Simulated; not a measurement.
Input for the program (plane-wave DFT, PAW):

```yaml
crystal:
  lattice:
    - [2.2818339859, -5.4399624847, 0.0]
    - [2.2818339859, 5.4399624847, 0.0]
    - [0.0, 0.0, 3.9311699398]
  atoms:
    - { symbol: Ca, position: [0.6389535098, 0.3610464902, 0.25] }
    - { symbol: Ca, position: [0.3610464902, 0.6389535098, 0.75] }
    - { symbol: Si, position: [0.9312320492, 0.0687679508, 0.25] }
    - { symbol: Si, position: [0.0687679508, 0.9312320492, 0.75] }
basis:
  ecutwfc: 420
kpoints:
  mp_grid: { grid: [10, 10, 12] }
hamiltonian:
  xc: pbesol
scf:
  occupations: { method: gaussian, width: 0.1 }
output:
  forces: true
  stress: true
  eigenvalues: true
relax:
  adjacent_minimum: "off"
  f_tol: 0.01
  max_steps: 30
  cell: { stress_tol: 0.1, fix: [volume] }
```

Launched with
```bash
dft run input.yaml --threads 1 --pin off --max-ram 2560MiB --backend cpu --events-out ev --progress --plain --runs-dir out
```

Theory: DFT PBEsol, scalar-relativistic, plane waves, PAW.

From the run's log, abridged:

```
Pseudopotentials: kind: paw
Pseudopotential: Ca, paw, valence charge 10, recommended cutoff 420 eV (normal)
Pseudopotential: Si, paw, valence charge 4, recommended cutoff 420 eV (normal)
Functional definition: PBEsol
Crystal: 4 atoms, lattice volume = 97.596 Å³
Basis set: ecut = 420 eV, 1893 PW (Γ), exchange–correlation on 80×80×54 points (8 copies of the dense FFT grid, shifted against one another)
Bands: 18, of which v1, the nominal top of the filled ones, is band 14 counted from 1 (13 counted from 0)
Symmetry: 8 space group operations
Space group: Cmcm (ITA 63), of the structure as read, at distance tolerance 4.6e-5 Å
k-points: 217 of 1200
Initial density: superposition of atomic densities (neutral atoms: chi_scale 0, normalization atom), corrected by the library's trained network
Initial wavefunctions: pseudopotential atomic-orbital guess
Functional: x = pbesol(κ = 0.804, μ = 0.12345679), c = pbesol(β = 0.046)
SCF iter   1: F=—  HF=-4832.757644 eV  |F-HF|=—  |Δ(HF+E_count)|=         —  Δρ=3.35e-3  dr2=2.90e-2  ethr=1.77e-3  ⟨swp⟩=8.0  Hψ=24303  notcnv=0
SCF iter   2: F=—  HF=-4832.753102 eV  |F-HF|=—  |Δ(HF+E_count)|=   4.54e-3  Δρ=1.99e-3  dr2=1.05e-2  ethr=1.04e-4  ⟨swp⟩=1.1  Hψ=5656  notcnv=0
SCF iter   3: F=—  HF=-4832.750555 eV  |F-HF|=—  |Δ(HF+E_count)|=   2.55e-3  Δρ=2.42e-4  dr2=7.88e-5  ethr=3.75e-5  ⟨swp⟩=2.0  Hψ=5136  notcnv=0
SCF iter   4: F=—  HF=-4832.750569 eV  |F-HF|=—  |Δ(HF+E_count)|=   1.41e-5  Δρ=9.04e-5  dr2=1.89e-5  ethr=2.81e-7  ⟨swp⟩=2.4  Hψ=5349  notcnv=0
SCF iter   5: F=—  HF=-4832.750567 eV  |F-HF|=—  |Δ(HF+E_count)|=   1.73e-6  Δρ=2.56e-5  dr2=1.56e-6  ethr=6.74e-8  ⟨swp⟩=2.1  Hψ=4802  notcnv=0
SCF iter   6: F=—  HF=-4832.750567 eV  |F-HF|=—  |Δ(HF+E_count)|=   2.17e-7  Δρ=8.01e-6  dr2=1.98e-7  ethr=5.56e-9  ⟨swp⟩=2.5  Hψ=6172  notcnv=0
SCF iter   7: F=-4832.750567 eV  HF=-4832.750567 eV  |F-HF|=1.46e-8  |Δ(HF+E_count)|=   3.12e-8  Δρ=2.94e-6  dr2=2.55e-8  ethr=3.57e-10  ⟨swp⟩=5.5  Hψ=17062  notcnv=0
SCF 1 converged in 7 iterations: F = -4832.750567 eV  dr2 = 2.55e-8
relax step   1: F+E_penalty+E_count = -4832.75056685 eV  Δ(F+E_penalty+E_count) = +0.000e0 eV  max|allowed force component| = 6.616e-2 eV/Å  Δτ_max = 0.0000 Å  P = -2.987 GPa  Ω = 97.596 Å³  fix = [volume]  reactions: volume -2.987 GPa (7 SCF iters, dr2 threshold 1.00e-7 eV, accepted)
Basis set: ecut = 420 eV, 1885 PW (Γ), exchange–correlation on 80×80×54 points (8 copies of the dense FFT grid, shifted against one another)
Initial density: handed on by an earlier stage of this run
Initial wavefunctions: those handed on with the density
SCF iter   1: F=—  HF=-4832.751611 eV  |F-HF|=—  |Δ(HF+E_count)|=         —  Δρ=5.66e-4  dr2=1.36e-3  ethr=4.01e-6  ⟨swp⟩=2.4  Hψ=26513  notcnv=0
SCF iter   2: F=—  HF=-4832.751402 eV  |F-HF|=—  |Δ(HF+E_count)|=   2.09e-4  Δρ=3.32e-4  dr2=4.85e-4  ethr=4.01e-6  ⟨swp⟩=1.3  Hψ=3983  notcnv=0
SCF iter   3: F=—  HF=-4832.751257 eV  |F-HF|=—  |Δ(HF+E_count)|=   1.45e-4  Δρ=7.77e-5  dr2=2.98e-5  ethr=1.73e-6  ⟨swp⟩=2.0  Hψ=4739  notcnv=0
SCF iter   4: F=—  HF=-4832.751262 eV  |F-HF|=—  |Δ(HF+E_count)|=   4.41e-6  Δρ=2.84e-5  dr2=1.69e-6  ethr=1.06e-7  ⟨swp⟩=2.3  Hψ=5362  notcnv=0
SCF iter   5: F=—  HF=-4832.751262 eV  |F-HF|=—  |Δ(HF+E_count)|=   2.62e-7  Δρ=1.14e-5  dr2=3.34e-7  ethr=9.77e-10  ⟨swp⟩=7.0  Hψ=20018  notcnv=0
SCF iter   6: F=-4832.751262 eV  HF=-4832.751262 eV  |F-HF|=2.23e-9  |Δ(HF+E_count)|=   6.81e-8  Δρ=2.02e-6  dr2=6.47e-9  ethr=9.77e-10  ⟨swp⟩=4.0  Hψ=12203  notcnv=0
SCF 2 converged in 6 iterations: F = -4832.751262 eV  dr2 = 6.47e-9
relax step   2: F+E_penalty+E_count = -4832.75126157 eV  Δ(F+E_penalty+E_count) = -6.947e-4 eV  max|allowed force component| = 1.929e-2 eV/Å  Δτ_max = 0.0092 Å  P = -2.905 GPa  Ω = 97.596 Å³  energy of the carried Pulay correction = -1.132e-18 eV  fix = [volume]  reactions: volume -2.905 GPa (6 SCF iters, dr2 threshold 2.74e-7 eV, accepted)
SCF iter   1: F=—  HF=-4832.751347 eV  |F-HF|=—  |Δ(HF+E_count)|=         —  Δρ=1.34e-4  dr2=3.52e-5  ethr=9.79e-8  ⟨swp⟩=3.0  Hψ=28210  notcnv=0
SCF iter   2: F=—  HF=-4832.751355 eV  |F-HF|=—  |Δ(HF+E_count)|=   7.61e-6  Δρ=7.77e-5  dr2=1.27e-5  ethr=9.79e-8  ⟨swp⟩=1.4  Hψ=4785  notcnv=0
SCF iter   3: F=—  HF=-4832.751351 eV  |F-HF|=—  |Δ(HF+E_count)|=   3.47e-6  Δρ=9.58e-6  dr2=3.40e-7  ethr=4.54e-8  ⟨swp⟩=2.3  Hψ=5372  notcnv=0
SCF iter   4: F=—  HF=-4832.751351 eV  |F-HF|=—  |Δ(HF+E_count)|=   7.55e-8  Δρ=4.51e-6  dr2=2.59e-8  ethr=1.22e-9  ⟨swp⟩=2.6  Hψ=6067  notcnv=0
SCF iter   5: F=-4832.751351 eV  HF=-4832.751351 eV  |F-HF|=1.27e-10  |Δ(HF+E_count)|=  8.19e-12  Δρ=6.76e-7  dr2=5.01e-10  ethr=8.31e-11  ⟨swp⟩=4.0  Hψ=12107  notcnv=0
SCF 3 converged in 5 iterations: F = -4832.751351 eV  dr2 = 5.01e-10
relax step   3: F+E_penalty+E_count = -4832.75135124 eV  Δ(F+E_penalty+E_count) = -8.967e-5 eV  max|allowed force component| = 1.419e-3 eV/Å  Δτ_max = 0.0024 Å  P = -2.899 GPa  Ω = 97.596 Å³  energy of the carried Pulay correction = -5.658e-18 eV  fix = [volume]  reactions: volume -2.899 GPa (5 SCF iters, dr2 threshold 2.33e-8 eV, accepted)
Initial wavefunctions: pseudopotential atomic-orbital guess (no wavefunctions were taken with the density)
SCF iter   1: F=—  HF=-4832.751341 eV  |F-HF|=—  |Δ(HF+E_count)|=         —  Δρ=1.68e-6  dr2=8.08e-10  ethr=3.05e-7  ⟨swp⟩=3.0  Hψ=34314  notcnv=0
SCF iter   2: F=—  HF=-4832.751353 eV  |F-HF|=—  |Δ(HF+E_count)|=   1.26e-5  Δρ=8.47e-7  dr2=3.37e-10  ethr=2.89e-12  ⟨swp⟩=3.3  Hψ=9997  notcnv=0
SCF iter   3: F=-4832.751353 eV  HF=-4832.751353 eV  |F-HF|=3.82e-11  |Δ(HF+E_count)|=  3.60e-10  Δρ=3.70e-7  dr2=1.27e-10  ethr=1.00e-12  ⟨swp⟩=6.1  Hψ=16564  notcnv=0
SCF 4 converged in 3 iterations: F = -4832.751353 eV  dr2 = 1.27e-10
SCF converged after 3 iterations
Free energy (F): -4832.751353 eV
Harris-Foulkes:  -4832.751353 eV  (|F-HF|=3.82e-11)
Internal energy: -4832.741072 eV  (E = F + TS)
E sigma→0 (E₀):  -4832.746213 eV
Entropy (-TS):   -0.010281 eV (-2.570 meV/atom)
Fermi energy:    7.298405 eV
--- Per-component energies (eV) ---
  E_band       = -270.950293
  E_kinetic    = 634.681001
  E_local      = -1587.128824  (includes V_loc(G=0)·N_el)
  E_nonlocal   = 180.519844
  E_hartree    = 534.362956
  E_xc         = -380.431980
  E_vxc        = -433.552195  (∫ρ·V_xc dr)
  E_paw        = -2671.035386  (= ΣΔE_a)
  E_vpaw       = -134.196136  (= ΣTr[D̂ρ^β])
  E_aug_tail   = 0.000001  (compensation charges beyond the density's cutoff)
  E_ewald      = -1544.009395
  E_core_change = 0.300710  (= ΣΔE_core)
  E_smearing   = -0.010281  (= −TS)
--- Forces (eV/Å), atoms counted from 1 ---
  atom   1  Ca     0.00000000    -0.00141214     0.00000000
  atom   2  Ca     0.00000000     0.00141214     0.00000000
  atom   3  Si     0.00000000     0.00129493     0.00000000
  atom   4  Si     0.00000000    -0.00129493     0.00000000
--- Stress (GPa, compression-positive) ---
       -2.903610       0.000000       0.000000
        0.000000      -2.872238       0.000000
        0.000000       0.000000      -2.920647
  P = ⅓ Tr σ = -2.8988 GPa (-28.988 kbar)
--- Band table (eV; the first three rows and the last of 217) ---
  k-point 0: bands = ["-33.6185", "-33.5920", "-14.8454", "-14.7519", "-14.7264", "-14.6973", "-14.6596", "-14.6228", "-2.7948", "2.0501", "4.6799", "5.0404", "5.5149", "7.0121", "8.0445", "8.2559", "10.0604", "10.2332"]
  k-point 1: bands = ["-33.6177", "-33.5921", "-14.8418", "-14.7508", "-14.7261", "-14.7020", "-14.6619", "-14.6299", "-2.7294", "2.0476", "4.7347", "4.9777", "5.0687", "7.5252", "8.0581", "8.0798", "9.9064", "10.1886"]
  k-point 2: bands = ["-33.6155", "-33.5925", "-14.8314", "-14.7476", "-14.7255", "-14.7147", "-14.6690", "-14.6493", "-2.5346", "1.9695", "4.2172", "4.8905", "5.1531", "7.6801", "8.0145", "8.2321", "9.4150", "9.5785"]
  k-point 216: bands = ["-33.6003", "-33.6003", "-14.8288", "-14.8288", "-14.7290", "-14.7290", "-14.6622", "-14.6622", "-0.4049", "-0.4049", "3.9052", "3.9052", "6.2250", "6.2250", "8.3967", "8.3967", "9.7036", "9.7036"]
--- Relaxed structure (3 steps of the walk, 3 accepted, 1 SCFs on fresh bases) ---
  F+E_penalty+E_count = -4832.75135328 eV   max|allowed force component| = 1.412e-3 eV/Å   (the final SCF, on the basis selected at the relaxed cell)
  cell:  # Å, volume = 97.5959 Å³
    - [2.28257872, -5.44825734, 0.0]
    - [2.28257872, 5.44825734, 0.0]
    - [0.0, 0.0, 3.92390413]
  atoms:
    - { symbol: Ca, position: [0.63832162, 0.36167837, 0.25] }
    - { symbol: Ca, position: [0.36167837, 0.63832162, 0.74999999] }
    - { symbol: Si, position: [0.93173571, 0.06826428, 0.25] }
    - { symbol: Si, position: [0.06826428, 0.93173571, 0.74999999] }
```

The relaxation met its thresholds.

It took 88 s on 1 thread of Arm Neoverse V1, with other jobs on the host, peak memory 0.59 GiB.